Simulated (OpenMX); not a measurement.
MoPt:

```xyz
2
Lattice="2.8215 0.0000 0.0000 -1.4107 2.4435 0.0000 0.0000 0.0000 4.5271" Properties=species:S:1:pos:R:3 pbc="T T T"
Pt    0.0000    1.6290    2.2635
Mo    1.4107    0.8145    0.0000
```

The cell comes from a database or a generator and needn't be the stable form of this composition.

| Quantity | Value |
| --- | --- |
| Program | OpenMX 3.8.5 |
| Task | single point |
| Functional | PBE |
| Potentials or basis | OpenMX 2013 PBE set, Pt7.0-s3p2d2f1, Mo7.0-s3p2d2, grid cutoff 400 Ry |
| k mesh | 11 × 11 × 7 |
| Occupations | fermi-dirac, width 0.05 eV |
| Spin | no spin polarisation |

On this cell: pressure 1.5 GPa; largest force 0.015 eV/Å; band gap on the k mesh none (metal or under the smearing width).

The same run follows on a disturbed copy (atoms moved at random, drawn with an rms of 0.05 Å):

```
CELL_PARAMETERS angstrom
2.82147 0.00000 0.00000
-1.41074 2.44347 0.00000
0.00000 0.00000 4.52709
ATOMIC_POSITIONS crystal
Pt 0.34047 0.67030 0.50350
Mo 0.67742 0.33100 0.01314
```

**Question.** What changes?

**Answer.** The energy (extrapolated to zero smearing) moves by +6.1 meV/atom; pressure 1.8 GPa; largest force 0.514 eV/Å; band gap on the k mesh none (metal or under the smearing width).

Forces on the atoms (eV/Å):
```
Pt   0.104 -0.080  0.495
Mo  -0.089  0.088 -0.498
```

Caveats: the basis of atomic orbitals isn't converged, which shifts pressures, moduli and gaps.

Timing: of two timed runs behind this (PBE single point; inputs of 2 atoms), the shorter needed 2.6 min of wall time and the longer 2.7 min, on one thread of Arm Neoverse V1. Launch command: `openmx MoPt.dat -nt 1 > MoPt.std`. The hosts were shared, so the times are rough.
